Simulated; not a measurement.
SrBi2O4 (C2/m) from a database structure at its r2SCAN+rVV10 geometry, run at 3 levels of theory. Non-magnetic throughout; all numbers are computed.

The PBE+SOC input:
```yaml
crystal:
  lattice:
    - [9.6099119299, -2.1638430966, 0.1783306959]
    - [9.6099119299, 2.1638430966, 0.1783306959]
    - [-0.4806365519, 0.0, 5.9711701553]
  atoms:
    - { symbol: Sr, position: [0.7651256811, 0.7651256811, 0.739484487] }
    - { symbol: Sr, position: [0.2348743189, 0.2348743189, 0.260515513] }
    - { symbol: Bi, position: [0.5751797773, 0.5751797773, 0.2741983414] }
    - { symbol: Bi, position: [0.4248202227, 0.4248202227, 0.7258016586] }
    - { symbol: Bi, position: [0.8989936365, 0.8989936365, 0.1879900819] }
    - { symbol: Bi, position: [0.1010063635, 0.1010063635, 0.8120099181] }
    - { symbol: O, position: [0.9085712091, 0.9085712091, 0.8287110326] }
    - { symbol: O, position: [0.0914287909, 0.0914287909, 0.1712889674] }
    - { symbol: O, position: [0.7943763452, 0.7943763452, 0.1499211978] }
    - { symbol: O, position: [0.2056236548, 0.2056236548, 0.8500788022] }
    - { symbol: O, position: [0.6732270013, 0.6732270013, 0.423649084] }
    - { symbol: O, position: [0.3267729987, 0.3267729987, 0.576350916] }
    - { symbol: O, position: [0.4056967046, 0.4056967046, 0.0739795954] }
    - { symbol: O, position: [0.5943032954, 0.5943032954, 0.9260204046] }
kpoints:
  mp_grid: { grid: [6, 6, 4] }
  band_path:
    path:
      - [0.0, 0.0, 0.0]
      - [-0.2627192365, 0.2627192365, 0.0]
      - [-0.7372807635, -0.2627192365, 0.0]
      - [-0.5, -0.5, 0.0]
      - [-0.5, -0.5, 0.5]
      - [-0.7398001147, -0.2601998853, 0.5]
      - [-0.2601998853, 0.2601998853, 0.5]
      - [0.0, 0.0, 0.5]
      - [-0.5, 0.0, 0.5]
      - [-0.1561199312, 0.1561199312, 0.5]
      - [0.1666666667, -0.1666666667, -0.5]
    npoints: 1
hamiltonian:
  xc: pbe
scf:
  occupations: { method: fixed }
  n_extra_bands: 14
magnetization:
  noncollinear: true
  spin_orbit: true
output:
  forces: true
  stress: true
  eigenvalues: true
  write_density: true
  write_potential: true
  elf: true
  volumetric_format: npy
```

Main results, then, where recorded, the levels near the gap in eV from the Fermi energy (columns number the bands from 0), one row a point of the path (Γ, C, C₂, Y₂, M₂, D, D₂, A, L₂, D₂–A (0.40), D₂–A (0.36)):
```
Crystal: 14 atoms, lattice volume = 248.704 Å³
Symmetry: 4 space group operations + 4 with time reversal
Magnetic group: BNS 12.59 (UNI 66)
```
```
Basis set: ecut = 420 eV, 4871 PW (Γ), FFT grids on a1−a2, a2, a3
k-points: 47 of 144
SCF converged after 12 iterations
Free energy (F): -61385.246409 eV
Fermi energy:    7.887793 eV
--- Forces (eV/Å), atoms counted from 1 ---
  atom   1  Sr    -0.00393      0.00000      0.01430
  atom   2  Sr      0.00393      0.00000    -0.01430
  atom   3  Bi    -0.49003      0.00000      0.28618
  atom   4  Bi      0.49003      0.00000    -0.28618
  atom   5  Bi      0.34304      0.00000      0.43819
  atom   6  Bi    -0.34304      0.00000    -0.43819
  atom   7  O     -0.00106      0.00000    -0.16269
  atom   8  O       0.00106      0.00000      0.16269
  atom   9  O     -0.39210      0.00000    -0.03682
  atom  10  O       0.39210      0.00000      0.03682
  atom  11  O       0.33612      0.00000      0.15209
  atom  12  O     -0.33612      0.00000    -0.15209
  atom  13  O     -0.01047      0.00000      0.16492
  atom  14  O       0.01047      0.00000    -0.16492
--- Stress (GPa, compression-positive) ---
        4.422090       0.000000       0.016264
        0.000000       5.086316       0.000000
        0.016264       0.000000       4.652205
  P = ⅓ Tr σ = 4.7202 GPa (47.202 kbar)
```

PBE+SOC gives an indirect gap of 2.52 eV, from Γ to D₂–A (0.40 of the way from D₂); the least direct gap is 2.63 eV at D₂–A (0.36 of the way from D₂).

HSE06. Against the first input these blocks differ (the band path and keys that only write files left aside):
```yaml
kpoints:
  mp_grid: { grid: [4, 4, 4] }
hamiltonian:
  xc: hse06
scf:
  occupations: { method: fixed }
  n_extra_bands: 7
```
(magnetization left out)

```
Basis set: ecut = 420 eV, 4871 PW (Γ), FFT grids on a1−a2, a2, a3
k-points: 24 of 64
Exchange kernel: α = 0.2500, screened, ω = 0.2079 Å⁻¹, Wigner–Seitz truncation, v(0) = 1044.7164 eV·Å³, q-mesh 4×4×4
hybrid outer 1: dexx = +6.547e-2 eV, tail = 1.38e-4 eV
hybrid outer 2: dexx = +4.148e-6 eV, tail = 4.76e-8 eV, Δε = 2.32e-3 eV, ΔF = 1.67e-2 eV/Å
hybrid outer 3: dexx = +1.593e-9 eV, tail = 1.29e-9 eV, Δε = 4.81e-5 eV, ΔF = 9.96e-5 eV/Å
hybrid SCF converged: 3 outer / 18 inner (+4 warm-up)
Free energy (F): -61235.556565 eV
Fermi energy:    7.074962 eV
--- Forces (eV/Å), atoms counted from 1 ---
  atom   1  Sr    -0.02446      0.00000      0.04442
  atom   2  Sr      0.02446      0.00000    -0.04442
  atom   3  Bi      0.48096      0.00000    -0.19792
  atom   4  Bi    -0.48096      0.00000      0.19792
  atom   5  Bi    -0.33259      0.00000    -0.42626
  atom   6  Bi      0.33259      0.00000      0.42626
  atom   7  O       0.07702      0.00000      0.09786
  atom   8  O     -0.07702      0.00000    -0.09786
  atom   9  O       0.32907      0.00000      0.02677
  atom  10  O     -0.32907      0.00000    -0.02677
  atom  11  O     -0.28791      0.00000    -0.12648
  atom  12  O       0.28791      0.00000      0.12648
  atom  13  O       0.10760      0.00000    -0.10999
  atom  14  O     -0.10760      0.00000      0.10999
--- Stress (GPa, compression-positive) ---
        0.214045       0.000000      -0.223410
        0.000000       0.230927       0.000000
       -0.223410       0.000000       0.225034
  P = ⅓ Tr σ = 0.2233 GPa (2.233 kbar)
```
```tsv
band_59	band_60	band_61	band_62	band_63	band_64	band_65	band_66
-0.884	-0.743	-0.641	-0.366	-0.019	4.334	5.106	5.736
-0.903	-0.598	-0.528	-0.436	-0.340	4.541	5.032	5.499
-0.903	-0.598	-0.528	-0.436	-0.340	4.541	5.032	5.499
-0.919	-0.744	-0.702	-0.232	-0.189	4.414	5.376	5.943
-0.944	-0.943	-0.743	-0.544	0.000	3.997	4.351	5.151
-0.864	-0.756	-0.624	-0.545	-0.160	4.187	4.270	4.328
-0.864	-0.756	-0.624	-0.545	-0.160	4.187	4.270	4.328
-0.943	-0.835	-0.608	-0.421	-0.234	4.051	4.281	5.046
-0.867	-0.747	-0.687	-0.557	-0.156	4.193	4.297	4.299
-0.890	-0.638	-0.577	-0.433	-0.129	3.732	4.237	4.644
-0.896	-0.654	-0.604	-0.433	-0.098	3.735	4.179	4.612
```

HSE06 gives an indirect gap of 3.73 eV, from M₂ to D₂–A (0.40 of the way from D₂); the least direct gap is 3.83 eV at D₂–A (0.36 of the way from D₂). The mean stress, +0.2 GPa, is small, and the program warns that its thresholds are loose for a hybrid's stress.

**Question.** Another run on the same cell gave
```
Basis set: ecut = 420 eV, 4871 PW (Γ), FFT grids on a1−a2, a2, a3
k-points: 24 of 64
hybrid outer 1: dexx = +9.025e-2 eV, tail = 1.60e-4 eV
hybrid outer 2: dexx = +5.670e-6 eV, tail = 6.64e-8 eV, Δε = 2.40e-3 eV, ΔF = 1.77e-2 eV/Å
hybrid outer 3: dexx = +2.899e-9 eV, tail = 2.45e-9 eV, Δε = 5.44e-5 eV, ΔF = 1.15e-4 eV/Å
hybrid SCF converged: 3 outer / 18 inner (+4 warm-up)
Free energy (F): -61223.531945 eV
Fermi energy:    6.698455 eV
--- Forces (eV/Å), atoms counted from 1 ---
  atom   1  Sr    -0.02499      0.00000      0.03969
  atom   2  Sr      0.02499      0.00000    -0.03969
  atom   3  Bi      0.48337      0.00000    -0.19705
  atom   4  Bi    -0.48337      0.00000      0.19705
  atom   5  Bi    -0.33762      0.00000    -0.41995
  atom   6  Bi      0.33762      0.00000      0.41995
  atom   7  O       0.07604      0.00000      0.09992
  atom   8  O     -0.07604      0.00000    -0.09992
  atom   9  O       0.33375      0.00000      0.02953
  atom  10  O     -0.33375      0.00000    -0.02953
  atom  11  O     -0.29255      0.00000    -0.12748
  atom  12  O       0.29255      0.00000      0.12748
  atom  13  O       0.10839      0.00000    -0.11413
  atom  14  O     -0.10839      0.00000      0.11413
--- Stress (GPa, compression-positive) ---
        0.100170       0.000000      -0.222453
        0.000000       0.147980       0.000000
       -0.222453       0.000000       0.128015
  P = ⅓ Tr σ = 0.1254 GPa (1.254 kbar)
```
```tsv
band_59	band_60	band_61	band_62	band_63	band_64	band_65	band_66
-0.900	-0.763	-0.648	-0.368	-0.019	5.040	5.833	6.465
-0.919	-0.612	-0.533	-0.441	-0.343	5.255	5.750	6.227
-0.919	-0.612	-0.533	-0.441	-0.343	5.255	5.750	6.227
-0.939	-0.765	-0.713	-0.241	-0.188	5.124	6.108	6.681
-0.969	-0.957	-0.752	-0.560	0.000	4.716	5.071	5.873
-0.886	-0.774	-0.634	-0.545	-0.160	4.897	4.978	5.046
-0.886	-0.774	-0.634	-0.545	-0.160	4.897	4.978	5.046
-0.968	-0.845	-0.618	-0.437	-0.233	4.771	4.999	5.766
-0.888	-0.757	-0.705	-0.558	-0.156	4.904	5.007	5.016
-0.912	-0.657	-0.583	-0.422	-0.122	4.420	4.943	5.366
-0.918	-0.673	-0.610	-0.419	-0.089	4.420	4.882	5.335
```
Which level of theory and mesh gave it?

**Answer.** It is PBE0, judged by the exchange loop and the size of the gap (a near hybrid could fit too), on 4×4×4; the blocks that differ from the first input, but for the band path:
```yaml
kpoints:
  mp_grid: { grid: [4, 4, 4] }
hamiltonian:
  xc: pbe0
scf:
  occupations: { method: fixed }
  n_extra_bands: 7
```
(magnetization left out)
The PBE0 gap is indirect, 4.42 eV (M₂ to D₂–A (0.40 of the way from D₂)), below the direct gap of 4.51 eV at D₂–A (0.36 of the way from D₂). The mean stress, +0.1 GPa, is small, and the program warns that its thresholds are loose for a hybrid's stress.

Small level splittings and stresses of the hybrids carry the error of their coarser meshes.

Totals of different functionals, or with and without spin-orbit coupling, can't be compared.

Only the levels marked +SOC include spin-orbit coupling.

The meshes of the hybrids are coarse, so their gaps aren't converged to the digits shown.

Timing: 6 timed runs behind this (inputs of 14 atoms) took 55 s to 4.8 min of wall time each (median 2.6 min), on one NVIDIA H100 GPU, with 2 threads of AMD EPYC 7R13 (Zen 3). Among them: PBE band structure, 55 s; r2SCAN+rVV10 relaxation, 2.9 min; PBE0 single point, 4.5 min; HSE06 single point, 4.8 min. Each time covers all that its run computed. The hosts were shared with other jobs. The program was a development build.
